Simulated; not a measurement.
# Si: LDA, GGA and meta-GGA on one cell

Aim: hold the geometry of Si and change the functional (LDA, PBEsol, r²SCAN), with LAPW and PAW, to see how pressure and electronic structure move. Some runs scale the volume too.

Program: an electronic-structure code. Level of theory: DFT, scalar-relativistic, functionals as named in each step. These are calculated values, not measurements.

### 1 The system as given

It takes space group Imma (No. 74, orthorhombic). The conventional cell has a = 4.502 Å, b = 4.737 Å, c = 2.550 Å, α = 90.00°, β = 90.00°, γ = 90.00°. Si (site symmetry mm2) is surrounded by 8 Si at 2.39 to 2.74 Å.

As a file:

```
Si
1.0
    -2.25100    2.36850    1.27500
     2.25100   -2.36850    1.27500
     2.25100    2.36850   -1.27500
Si
2
Direct
  0.80700 0.55700 0.25000
  0.19300 0.44300 0.75000
```

Atoms are numbered in the order of the input: Si1, Si2.

### 2 LDA, LAPW

input.yaml

```yaml
crystal:
  lattice:
    - [-2.251, 2.3685, 1.275]
    - [2.251, -2.3685, 1.275]
    - [2.251, 2.3685, -1.275]
  atoms:
    - { symbol: Si, position: [0.807, 0.557, 0.25] }
    - { symbol: Si, position: [0.193, 0.443, 0.75] }
kpoints:
  mp_grid: { grid: [16, 16, 16] }
  band_path:
    path:
      - [0.0, 0.0, 0.0]
      - [0.5, -0.5, 0.5]
      - [0.4758105458, -0.4758105458, 0.5241894542]
      - [-0.4758105458, 0.4758105458, 0.4758105458]
      - [0.0, 0.0, 0.0]
      - [0.3224458646, 0.3224458646, -0.3224458646]
      - [0.6775541354, -0.3224458646, 0.3224458646]
      - [0.5, -0.5, 0.5]
      - [0.0, 0.0, 0.0]
    npoints: 5
scf:
  occupations: { method: fermi_dirac, width: 0.05 }
hamiltonian:
  xc: lda
  pseudopotentials: { kind: all_electron, lapw: { basis_error: 0.0005 } }
output:
  forces: true
  stress: true
  eigenvalues: true
```

Launch:

```console
$ dft run input.yaml --threads 1 --pin off --max-ram 2048MiB --backend cpu --events-out ev --progress --plain --runs-dir out
```

Output, shortened:

```text
LAPW: plane waves up to 7.826 Å⁻¹, error target 5.0e-4 eV per atom; small_component_spin mean_spin; Si in spheres of 1.193 Å, 12 of its electrons in bands, Dirac shells []
[...]
Pseudopotentials: kind: all_electron
Pseudopotential: Si, LAPW, valence charge 12, Koelling and Harmon's equation, gaussian nucleus
Functional definition: SPW92
[...]
Crystal: 2 atoms, lattice volume = 27.191 Å³
Basis set: ecut = 233.36075823495577 eV, 219 PW (Γ), FFT grids on a1+a2, a2, a3, exchange–correlation at level 2
Bands: 16, of which v1, the nominal top of the filled ones, is band 12 counted from 1 (11 counted from 0)
Symmetry: 8 space group operations
Space group: Imma (ITA 74), of the structure as read, at distance tolerance 3.0e-5 Å
k-points: 621 of 4096
[...]
SCF iter   1: F=—  HF=-15729.893570 eV  |F-HF|=—  |Δ(HF+E_count)|=         —  Δρ=2.47e-2  dr2=9.12e-2  ethr=3.80e-4  ⟨swp⟩=2.9  Hψ=70978  notcnv=0
[...]
the basis was enlarged: its passes take 46.8 KiB over the memory plan, 1 of 1 planned eigensolver slots
[...]
SCF iter   6: F=-15729.867458 eV  HF=-15729.867458 eV  |F-HF|=3.24e-10  |Δ(HF+E_count)|=   2.72e-8  Δρ=1.83e-6  dr2=7.61e-10  ethr=4.46e-10  ⟨swp⟩=2.0  Hψ=26170  notcnv=0
[...]
NSCF: frozen V_eff on 41 k-points
SCF converged after 6 iterations
Free energy (F): -15729.867458 eV
[...]
E sigma→0 (E₀):  -15729.864433 eV
Entropy (-TS):   -0.006050 eV (-3.025 meV/atom)
Fermi energy:    12.891298 eV
[...]
--- Forces (eV/Å), atoms counted from 1 ---
  atom   1  Si     0.00000000     0.00000000     0.01544239
  atom   2  Si     0.00000000     0.00000000    -0.01544239
[...]
--- Stress (GPa, compression-positive) ---
        9.986086       0.000000       0.000000
        0.000000      12.216379       0.000000
        0.000000       0.000000      10.169244
  P = ⅓ Tr σ = 10.7906 GPa (107.906 kbar)
--- Band table (eV; the first three rows and the last of 621) ---
  k-point 0: bands = ["-120.4162", "-120.4104", "-77.2774", "-77.2706", "-77.2693", "-77.2619", "-77.2450", "-77.2211", "-1.8629", "9.9449", "10.4287", "11.1915", "14.0391", "20.6841", "21.9482", "22.8180"]
[...]
```

Run time: 15 s. Hardware: 1 thread of AMD EPYC 9R45 (Zen 5), shared host; peak memory 0.75 GiB.

In short: pressure 10.79 GPa; no gap; largest force 0.015 eV/Å.

### 3 LDA, PAW

input.yaml: that of step 2 with these lines changed.

```diff
@@ -26,3 +26,3 @@
   xc: lda
-  pseudopotentials: { kind: all_electron, lapw: { basis_error: 0.0005 } }
+  pseudopotentials: { kind: paw }
 output:
@@ -31 +31,2 @@
   eigenvalues: true
+  efg: { contact_densities: true }
```

Launch:

```console
$ dft run input.yaml --threads 1 --pin off --max-ram 2048MiB --backend cpu --events-out ev --progress --plain --runs-dir out
```

Output, shortened:

```text
[...]
Pseudopotentials: kind: paw
Pseudopotential: Si, paw, valence charge 4, recommended cutoff 420 eV (normal)
[... 1 set-up line as earlier in the session ...]
[...]
Crystal: 2 atoms, lattice volume = 27.191 Å³
Basis set: ecut = 420 eV, 521 PW (Γ)
Bands: 8, of which v1, the nominal top of the filled ones, is band 4 counted from 1 (3 counted from 0)
[... 2 set-up lines as earlier in the session ...]
k-points: 621 of 4096
[...]
SCF iter   1: F=—  HF=-1216.802152 eV  |F-HF|=—  |Δ(HF+E_count)|=         —  Δρ=5.54e-3  dr2=7.41e-3  ethr=1.77e-3  ⟨swp⟩=5.2  Hψ=40610  notcnv=0
[...]
SCF iter   6: F=-1216.798522 eV  HF=-1216.798522 eV  |F-HF|=3.87e-12  |Δ(HF+E_count)|=  4.98e-10  Δρ=3.90e-7  dr2=1.46e-11  ethr=2.88e-11  ⟨swp⟩=1.4  Hψ=15670  notcnv=0
[...]
NSCF: frozen V_eff on 41 k-points
SCF converged after 6 iterations
[...]
Entropy (-TS):   -0.006052 eV (-3.026 meV/atom)
Fermi energy:    11.065712 eV
[...]
--- Forces (eV/Å), atoms counted from 1 ---
  atom   1  Si     0.00000000     0.00000000     0.01456895
  atom   2  Si     0.00000000     0.00000000    -0.01456895
[...]
--- Stress (GPa, compression-positive) ---
       10.014170       0.000000       0.000000
        0.000000      12.279179       0.000000
        0.000000       0.000000      10.188708
  P = ⅓ Tr σ = 10.8274 GPa (108.274 kbar)
--- PAW observables at the nuclei: V_zz in 10²¹ V/m², potentials from the cell's mean, atoms counted from 1 ---
  atom   1  Si V_zz =    -2.601234   η = 0.2501   by run symmetry: allowed
            electrostatic potential = -1363.867126 V   contact ρ = 12695.263840 e/Å³
  atom   2  Si V_zz =    -2.601234   η = 0.2501   by run symmetry: allowed
            electrostatic potential = -1363.867126 V   contact ρ = 12695.263840 e/Å³
--- Band table (eV; the first three rows and the last of 621) ---
  k-point 0: bands = ["-3.6882", "8.1206", "8.6052", "9.3663", "12.2083", "18.8549", "20.1217", "20.9911"]
[...]
```

Wall time 3.4 s (1 thread of AMD EPYC 9R45 (Zen 5), shared host); peak memory 0.48 GiB.

In short: pressure 10.83 GPa; no gap; largest force 0.015 eV/Å; Vzz Si1 -2.60 (η = 0.25) (10²¹ V/m²).

### 4 PBEsol, LAPW

input.yaml: that of step 3 with these lines changed.

```diff
@@ -25,4 +25,4 @@
 hamiltonian:
-  xc: lda
-  pseudopotentials: { kind: paw }
+  xc: pbesol
+  pseudopotentials: { kind: all_electron, lapw: { basis_error: 0.0005 } }
 output:
@@ -31,2 +31 @@
   eigenvalues: true
-  efg: { contact_densities: true }
```

Launch:

```console
$ dft run input.yaml --threads 1 --pin off --max-ram 2048MiB --backend cpu --events-out ev --progress --plain --runs-dir out
```

Output, shortened:

```text
LAPW: plane waves up to 7.816 Å⁻¹, error target 5.0e-4 eV per atom; small_component_spin mean_spin; Si in spheres of 1.193 Å, 12 of its electrons in bands, Dirac shells []
[...]
[... 2 set-up lines as earlier in the session ...]
Functional definition: PBEsol
[...]
Crystal: 2 atoms, lattice volume = 27.191 Å³
Basis set: ecut = 232.76487764277903 eV, 219 PW (Γ), FFT grids on a1+a2, a2, a3, exchange–correlation at level 2
Bands: 16, of which v1, the nominal top of the filled ones, is band 12 counted from 1 (11 counted from 0)
[... 2 set-up lines as earlier in the session ...]
k-points: 621 of 4096
[...]
SCF iter   6: F=-15755.446146 eV  HF=-15755.446146 eV  |F-HF|=5.18e-10  |Δ(HF+E_count)|=   7.76e-9  Δρ=1.60e-6  dr2=6.17e-10  ethr=3.55e-10  ⟨swp⟩=2.0  Hψ=26173  notcnv=0
[...]
NSCF: frozen V_eff on 41 k-points
SCF converged after 6 iterations
Free energy (F): -15755.446146 eV
[...]
E sigma→0 (E₀):  -15755.443127 eV
Entropy (-TS):   -0.006039 eV (-3.020 meV/atom)
Fermi energy:    13.036474 eV
[...]
--- Forces (eV/Å), atoms counted from 1 ---
  atom   1  Si     0.00000000     0.00000000    -0.00805928
  atom   2  Si     0.00000000     0.00000000     0.00805928
[...]
--- Stress (GPa, compression-positive) ---
       11.978581       0.000000       0.000000
        0.000000      14.629060       0.000000
        0.000000       0.000000      12.118557
  P = ⅓ Tr σ = 12.9087 GPa (129.087 kbar)
--- Band table (eV; the first three rows and the last of 621) ---
  k-point 0: bands = ["-120.8147", "-120.8091", "-77.1100", "-77.1032", "-77.1020", "-77.0946", "-77.0769", "-77.0533", "-1.7688", "10.0730", "10.5576", "11.3910", "14.0815", "20.8366", "22.1582", "23.0522"]
[...]
```

Wall time 15 s (1 thread of AMD EPYC 9R45 (Zen 5), shared host); peak memory 0.75 GiB.

This run gives: pressure 12.91 GPa; no gap; largest force 0.008 eV/Å.

### 5 PBEsol, PAW

input.yaml: that of step 4 with these lines changed.

```diff
@@ -26,3 +26,3 @@
   xc: pbesol
-  pseudopotentials: { kind: all_electron, lapw: { basis_error: 0.0005 } }
+  pseudopotentials: { kind: paw }
 output:
@@ -31 +31,2 @@
   eigenvalues: true
+  efg: { contact_densities: true }
```

Launch:

```console
$ dft run input.yaml --threads 1 --pin off --max-ram 2048MiB --backend cpu --events-out ev --progress --plain --runs-dir out
```

Output, shortened:

```text
[...]
[... 3 set-up lines as earlier in the session ...]
[...]
Crystal: 2 atoms, lattice volume = 27.191 Å³
Basis set: ecut = 420 eV, 521 PW (Γ), exchange–correlation on 48×48×48 points (8 copies of the dense FFT grid, shifted against one another)
Bands: 8, of which v1, the nominal top of the filled ones, is band 4 counted from 1 (3 counted from 0)
[... 2 set-up lines as earlier in the session ...]
k-points: 621 of 4096
[...]
SCF iter   1: F=—  HF=-1242.507250 eV  |F-HF|=—  |Δ(HF+E_count)|=         —  Δρ=1.99e-3  dr2=5.77e-4  ethr=1.77e-3  ⟨swp⟩=5.2  Hψ=40434  notcnv=0
[...]
Entropy (-TS):   -0.006042 eV (-3.021 meV/atom)
Fermi energy:    11.217132 eV
[...]
--- Forces (eV/Å), atoms counted from 1 ---
  atom   1  Si     0.00000000     0.00000000    -0.00877983
  atom   2  Si     0.00000000     0.00000000     0.00877983
[...]
--- Stress (GPa, compression-positive) ---
       11.997761       0.000000       0.000000
        0.000000      14.691154       0.000000
        0.000000       0.000000      12.130865
  P = ⅓ Tr σ = 12.9399 GPa (129.399 kbar)
--- PAW observables at the nuclei: V_zz in 10²¹ V/m², potentials from the cell's mean, atoms counted from 1 ---
  atom   1  Si V_zz =    -2.556402   η = 0.2461   by run symmetry: allowed
            electrostatic potential = -1363.518206 V   contact ρ = 12764.544325 e/Å³
  atom   2  Si V_zz =    -2.556402   η = 0.2461   by run symmetry: allowed
            electrostatic potential = -1363.518206 V   contact ρ = 12764.544325 e/Å³
--- Band table (eV; the first three rows and the last of 621) ---
  k-point 0: bands = ["-3.5871", "8.2548", "8.7404", "9.5728", "12.2565", "19.0126", "20.3380", "21.2311"]
[...]
```

It took 3.8 s on 1 thread of AMD EPYC 9R45 (Zen 5), shared host; peak memory 0.49 GiB.

In short: pressure 12.94 GPa; no gap; largest force 0.009 eV/Å; Vzz Si1 -2.56 (η = 0.25) (10²¹ V/m²).

### 6 r²SCAN, LAPW

input.yaml: that of step 5 with these lines changed.

```diff
@@ -25,4 +25,4 @@
 hamiltonian:
-  xc: pbesol
-  pseudopotentials: { kind: paw }
+  xc: r2scan
+  pseudopotentials: { kind: all_electron, lapw: { basis_error: 0.0005 } }
 output:
@@ -31,2 +31 @@
   eigenvalues: true
-  efg: { contact_densities: true }
```

Launch:

```console
$ dft run input.yaml --threads 1 --pin off --max-ram 2048MiB --backend cpu --events-out ev --progress --plain --runs-dir out
```

Output, shortened:

```text
LAPW: plane waves up to 7.813 Å⁻¹, error target 5.0e-4 eV per atom; small_component_spin mean_spin; Si in spheres of 1.193 Å, 12 of its electrons in bands, Dirac shells []
[...]
[... 2 set-up lines as earlier in the session ...]
Functional definition: r2SCAN
[...]
Crystal: 2 atoms, lattice volume = 27.191 Å³
Basis set: ecut = 232.55356811177802 eV, 219 PW (Γ), FFT grids on a1+a2, a2, a3, exchange–correlation at level 3
Bands: 16, of which v1, the nominal top of the filled ones, is band 12 counted from 1 (11 counted from 0)
[... 2 set-up lines as earlier in the session ...]
k-points: 621 of 4096
[...]
SCF iter   6: F=-15790.359073 eV  HF=-15790.359073 eV  |F-HF|=3.49e-7  |Δ(HF+E_count)|=   3.07e-6  Δρ=1.01e-5  dr2=1.35e-8  dr2_τ=2.51e-9  ethr=8.33e-10  ⟨swp⟩=3.0  Hψ=28626  notcnv=0
[...]
NSCF: frozen V_eff on 41 k-points
SCF converged after 6 iterations
Free energy (F): -15790.359073 eV
[...]
E sigma→0 (E₀):  -15790.356131 eV
Entropy (-TS):   -0.005884 eV (-2.942 meV/atom)
Fermi energy:    13.119145 eV
[...]
--- Forces (eV/Å), atoms counted from 1 ---
  atom   1  Si     0.00000000     0.00000000    -0.03149373
  atom   2  Si     0.00000000     0.00000000     0.03149373
[...]
--- Stress (GPa, compression-positive) ---
       13.800585       0.000000       0.000000
        0.000000      16.475707       0.000000
        0.000000       0.000000      13.873941
  P = ⅓ Tr σ = 14.7167 GPa (147.167 kbar)
--- Band table (eV; the first three rows and the last of 621) ---
  k-point 0: bands = ["-125.1681", "-125.1623", "-79.3366", "-79.3296", "-79.3283", "-79.3200", "-79.2992", "-79.2740", "-2.5139", "9.8687", "10.4167", "11.5272", "14.4304", "21.2602", "22.7553", "23.8057"]
[...]
```

It took 18 s on 1 thread of AMD EPYC 9R45 (Zen 5), shared host; peak memory 0.8 GiB.

This run gives: pressure 14.72 GPa; no gap; largest force 0.031 eV/Å.

### 7 r²SCAN, PAW

input.yaml: that of step 6 with these lines changed.

```diff
@@ -26,3 +26,3 @@
   xc: r2scan
-  pseudopotentials: { kind: all_electron, lapw: { basis_error: 0.0005 } }
+  pseudopotentials: { kind: paw }
 output:
@@ -31 +31,2 @@
   eigenvalues: true
+  efg: { contact_densities: true }
```

Launch:

```console
$ dft run input.yaml --threads 1 --pin off --max-ram 2048MiB --backend cpu --events-out ev --progress --plain --runs-dir out
```

Output, shortened:

```text
[...]
[... 1 set-up line as earlier in the session ...]
Pseudopotential: Si, paw, valence charge 4, recommended cutoff 500 eV (meta_gga)
[... 1 set-up line as earlier in the session ...]
[...]
Crystal: 2 atoms, lattice volume = 27.191 Å³
Basis set: ecut = 500 eV, 693 PW (Γ), exchange–correlation on 108×108×108 points (64 copies of the dense FFT grid, shifted against one another)
Bands: 8, of which v1, the nominal top of the filled ones, is band 4 counted from 1 (3 counted from 0)
[... 2 set-up lines as earlier in the session ...]
k-points: 621 of 4096
[...]
SCF iter   1: F=—  HF=-1277.089892 eV  |F-HF|=—  |Δ(HF+E_count)|=         —  Δρ=4.96e-3  dr2=4.28e-3  dr2_τ=1.60e-2  ethr=1.77e-3  ⟨swp⟩=5.3  Hψ=41387  notcnv=0
[...]
Entropy (-TS):   -0.005887 eV (-2.943 meV/atom)
Fermi energy:    11.314747 eV
[...]
--- Forces (eV/Å), atoms counted from 1 ---
  atom   1  Si     0.00000000     0.00000000    -0.02932539
  atom   2  Si     0.00000000     0.00000000     0.02932539
[...]
--- Stress (GPa, compression-positive) ---
       13.821394       0.000000       0.000000
        0.000000      16.525616       0.000000
        0.000000       0.000000      13.906337
  P = ⅓ Tr σ = 14.7511 GPa (147.511 kbar)
--- PAW observables at the nuclei: V_zz in 10²¹ V/m², potentials from the cell's mean, atoms counted from 1 ---
  atom   1  Si V_zz =    -2.854590   η = 0.2507   by run symmetry: allowed
            electrostatic potential = -1363.067745 V   contact ρ = 12791.691498 e/Å³
  atom   2  Si V_zz =    -2.854590   η = 0.2507   by run symmetry: allowed
            electrostatic potential = -1363.067745 V   contact ρ = 12791.691498 e/Å³
--- Band table (eV; the first three rows and the last of 621) ---
  k-point 0: bands = ["-4.3146", "8.0660", "8.6152", "9.7208", "12.6243", "19.4469", "20.9560", "21.9990"]
[...]
```

Run time: 7.6 s. Hardware: 1 thread of AMD EPYC 9R45 (Zen 5), shared host; peak memory 0.59 GiB.

This run gives: pressure 14.75 GPa; no gap; largest force 0.029 eV/Å; Vzz Si1 -2.85 (η = 0.25) (10²¹ V/m²).

### 8 r²SCAN, LAPW, volume × 0.96

input.yaml

```yaml
crystal:
  lattice:
    - [-2.2205773517, 2.3364893192, 1.2577681579]
    - [2.2205773517, -2.3364893192, 1.2577681579]
    - [2.2205773517, 2.3364893192, -1.2577681579]
  atoms:
    - { symbol: Si, position: [0.807, 0.557, 0.25] }
    - { symbol: Si, position: [0.193, 0.443, 0.75] }
kpoints:
  mp_grid: { grid: [16, 16, 16] }
scf:
  occupations: { method: fermi_dirac, width: 0.05 }
hamiltonian:
  xc: r2scan
  pseudopotentials: { kind: all_electron, lapw: { basis_error: 0.0005 } }
output:
  forces: true
  stress: true
  eigenvalues: true
```

Launch:

```console
$ dft run input.yaml --threads 1 --pin off --max-ram 2048MiB --backend cpu --events-out ev --progress --plain --runs-dir out
```

Output, shortened:

```text
LAPW: plane waves up to 7.975 Å⁻¹, error target 5.0e-4 eV per atom; small_component_spin mean_spin; Si in spheres of 1.177 Å, 12 of its electrons in bands, Dirac shells []
[...]
[... 3 set-up lines as earlier in the session ...]
[...]
Crystal: 2 atoms, lattice volume = 26.103 Å³
Basis set: ecut = 242.34009199736 eV, 231 PW (Γ), FFT grids on a1+a2, a2, a3, exchange–correlation at level 3
Bands: 16, of which v1, the nominal top of the filled ones, is band 12 counted from 1 (11 counted from 0)
[... 2 set-up lines as earlier in the session ...]
k-points: 621 of 4096
[...]
SCF converged after 6 iterations
Free energy (F): -15790.234185 eV
[...]
E sigma→0 (E₀):  -15790.231295 eV
Entropy (-TS):   -0.005779 eV (-2.890 meV/atom)
Fermi energy:    13.796114 eV
[...]
--- Forces (eV/Å), atoms counted from 1 ---
  atom   1  Si     0.00000000     0.00000000    -0.07701599
  atom   2  Si     0.00000000     0.00000000     0.07701599
[...]
--- Stress (GPa, compression-positive) ---
       20.994458       0.000000       0.000000
        0.000000      24.961966       0.000000
        0.000000       0.000000      21.038851
  P = ⅓ Tr σ = 22.3318 GPa (223.318 kbar)
--- Band table (eV; the first three rows and the last of 621) ---
  k-point 0: bands = ["-124.4506", "-124.4435", "-78.6189", "-78.6090", "-78.6074", "-78.5991", "-78.5816", "-78.5519", "-2.2551", "10.4417", "11.0066", "12.3503", "14.8785", "21.9982", "23.7750", "24.8216"]
[...]
```

Run time: 20 s. Hardware: 1 thread of AMD EPYC 9R45 (Zen 5), shared host; peak memory 0.8 GiB.

Read from it: pressure 22.33 GPa; no gap; largest force 0.077 eV/Å.

### 9 r²SCAN, PAW, volume × 0.96

input.yaml: that of step 8 with these lines changed.

```diff
@@ -14,3 +14,3 @@
   xc: r2scan
-  pseudopotentials: { kind: all_electron, lapw: { basis_error: 0.0005 } }
+  pseudopotentials: { kind: paw }
 output:
@@ -19 +19,2 @@
   eigenvalues: true
+  efg: { contact_densities: true }
```

Launch:

```console
$ dft run input.yaml --threads 1 --pin off --max-ram 2048MiB --backend cpu --events-out ev --progress --plain --runs-dir out
```

Output, shortened:

```text
[...]
[... 3 set-up lines as earlier in the session ...]
[...]
Crystal: 2 atoms, lattice volume = 26.103 Å³
Basis set: ecut = 500 eV, 657 PW (Γ), exchange–correlation on 108×108×108 points (64 copies of the dense FFT grid, shifted against one another)
Bands: 8, of which v1, the nominal top of the filled ones, is band 4 counted from 1 (3 counted from 0)
[... 2 set-up lines as earlier in the session ...]
k-points: 621 of 4096
[...]
SCF iter   1: F=—  HF=-1276.964603 eV  |F-HF|=—  |Δ(HF+E_count)|=         —  Δρ=5.22e-3  dr2=4.47e-3  dr2_τ=1.94e-2  ethr=1.77e-3  ⟨swp⟩=5.4  Hψ=41469  notcnv=0
[...]
Entropy (-TS):   -0.005781 eV (-2.891 meV/atom)
Fermi energy:    11.918055 eV
[...]
--- Forces (eV/Å), atoms counted from 1 ---
  atom   1  Si     0.00000000     0.00000000    -0.07477351
  atom   2  Si     0.00000000     0.00000000     0.07477351
[...]
--- Stress (GPa, compression-positive) ---
       21.024749       0.000000       0.000000
        0.000000      25.030267       0.000000
        0.000000       0.000000      21.078512
  P = ⅓ Tr σ = 22.3778 GPa (223.778 kbar)
--- PAW observables at the nuclei: V_zz in 10²¹ V/m², potentials from the cell's mean, atoms counted from 1 ---
  atom   1  Si V_zz =    -2.943928   η = 0.2398   by run symmetry: allowed
            electrostatic potential = -1363.868867 V   contact ρ = 12791.329912 e/Å³
  atom   2  Si V_zz =    -2.943928   η = 0.2398   by run symmetry: allowed
            electrostatic potential = -1363.868867 V   contact ρ = 12791.329912 e/Å³
--- Band table (eV; the first three rows and the last of 621) ---
  k-point 0: bands = ["-4.1292", "8.5654", "9.1318", "10.4706", "12.9979", "20.1105", "21.9031", "22.9413"]
[...]
```

Wall time 6.5 s (1 thread of AMD EPYC 9R45 (Zen 5), shared host); peak memory 0.59 GiB.

In short: pressure 22.38 GPa; no gap; largest force 0.075 eV/Å; Vzz Si1 -2.94 (η = 0.24) (10²¹ V/m²).

### 10 Functionals side by side

```
                        run  pressure (GPa)  largest force (eV/Å)  Vzz Si1 (10²¹ V/m²)  SCF cycles, by the record's count
                  LDA, LAPW           10.79                 0.015                    –                                  6
                   LDA, PAW           10.83                 0.015                -2.60                                  6
               PBEsol, LAPW           12.91                 0.008                    –                                  6
                PBEsol, PAW           12.94                 0.009                -2.56                                  6
               r²SCAN, LAPW           14.72                 0.031                    –                                  6
                r²SCAN, PAW           14.75                 0.029                -2.85                                  6
r²SCAN, LAPW, volume × 0.96           22.33                 0.077                    –                                  6
 r²SCAN, PAW, volume × 0.96           22.38                 0.075                -2.94                                  6
```

### 11 Results

| quantity | value |
| --- | --- |
| pressure, LDA (LAPW) | 10.79 GPa |
| pressure, PBEsol (LAPW) | 12.91 GPa |
| pressure, r²SCAN (LAPW) | 14.72 GPa |
| pressure, r²SCAN, LAPW, volume × 0.96 | 22.33 GPa |

What this shows: At the same cell the pressure rises in the order LDA (10.8 GPa) < PBEsol (12.9 GPa) < r²SCAN (14.7 GPa) (LAPW): the lower it is, the smaller the cell that the functional wants. Over the pairs set side by side here (LDA, PBEsol, r²SCAN, r²SCAN), PAW stays within 0.05 GPa of LAPW.
